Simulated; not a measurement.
How much do the gradients of CdS with Ag replacing Cd depend on the method?

Cell: a supercell of CdS (zinc blende type, F-43m) built from an entry of the Crystallography Open Database (COD), with the ions relaxed around the defect (PBE).

Space group F-43m (No. 216); a = 17.4990 Å.

| site | Wyckoff | site symmetry | x | y | z |
| --- | --- | --- | --- | --- | --- |
| Ag | 4a | -43m | 0.0000 | 0.0000 | 0.0000 |
| Cd2 | 48h | ..m | 0.1653 | 0.9983 | 0.1653 |
| Cd5 | 16e | .3m | 0.3329 | 0.8329 | 0.1671 |
| Cd9 | 16e | .3m | 0.6664 | 0.6664 | 0.3336 |
| Cd15 | 24f | 2.mm | 0.5000 | 0.6674 | 0.5000 |
| S28 | 16e | .3m | 0.0829 | 0.9171 | 0.0829 |
| S29 | 24g | 2.mm | 0.2500 | 0.9170 | 0.2500 |
| S33 | 48h | ..m | 0.5835 | 0.7505 | 0.4165 |
| S41 | 16e | .3m | 0.4166 | 0.5834 | 0.4166 |
| S54 | 4c | -43m | 0.7500 | 0.2500 | 0.7500 |

One atom of each set is listed; the run and its k-mesh use a cell of 54 atoms with edges of 12.37, 12.37, 12.37 Å.

First run. All values are calculated (DFT, PBE, plane waves and PAW, scalar-relativistic, 420 eV cutoff, Γ-centred 2×2×2 k-points, Fermi–Dirac smearing 0.01 eV, cell charge -1), not measured.

```
site  V_zz (10²¹ V/m²)     η
  Ag              0.00     –
 Cd2             -3.06  0.25
 Cd5              0.71  0.00
 Cd9              0.48  0.00
Cd15              0.57  0.96
 S28             -3.28  0.00
 S29             -0.47  0.92
 S33             -0.38  0.82
 S41             -0.12  0.00
```

Second run. The same atoms and settings, except that the functional is r2SCAN and the cutoff is 500 eV.

Problem. What does the second run give?

Solution. 

| site | V_zz | η | change of V_zz |
| --- | --- | --- | --- |
| Ag | 0.00 | – | 0.00 |
| Cd2 | -3.35 | 0.23 | -0.29 |
| Cd5 | 0.76 | 0.00 | +0.05 |
| Cd9 | 0.52 | 0.00 | +0.04 |
| Cd15 | 0.62 | 0.96 | +0.05 |
| S28 | -3.18 | 0.00 | +0.10 |
| S29 | -0.48 | 0.85 | -0.01 |
| S33 | -0.35 | 0.88 | +0.03 |
| S41 | -0.10 | 0.00 | +0.02 |

The largest change of V_zz is on Cd2, from -3.06 to -3.35. In per cent, |V_zz| changes by +7 to +9 on Cd, -3 on S (all sites that start above 0.5). Other sites without a gradient aren't listed.

The defect repeats with the cell of 54 atoms, so it feels its images: sites between two images don't show the values beside a lone defect, and zeros or small values of η there can come from the images' arrangement. The relaxation keeps the site symmetry -43m of the start, so the impurity can't leave its site; a start off the site could end lower. A uniform background compensates the cell's charge. Without spin–orbit coupling (the program notes it for Ag and Cd) the gradients can shift by some per cent, and by up to a factor of two, as the program warns.
For the first run: With a gap of 0.8 eV on this mesh, small gradients can still move by 0.1 × 10²¹ V/m² or more as the k-mesh gets denser.

Time and hardware: of two timed runs behind this (inputs of 54 atoms), the shorter needed 77 s of wall time and the longer 96 s, on 4 threads of AMD EPYC 9B14 (Zen 4) or Arm Neoverse V2. Launch command: `dft run input.yaml --threads 4 --pin off --max-ram 8192MiB --backend cpu --events-out ev --progress --plain --runs-dir out`. The hosts were shared with other jobs. The program was a development build.
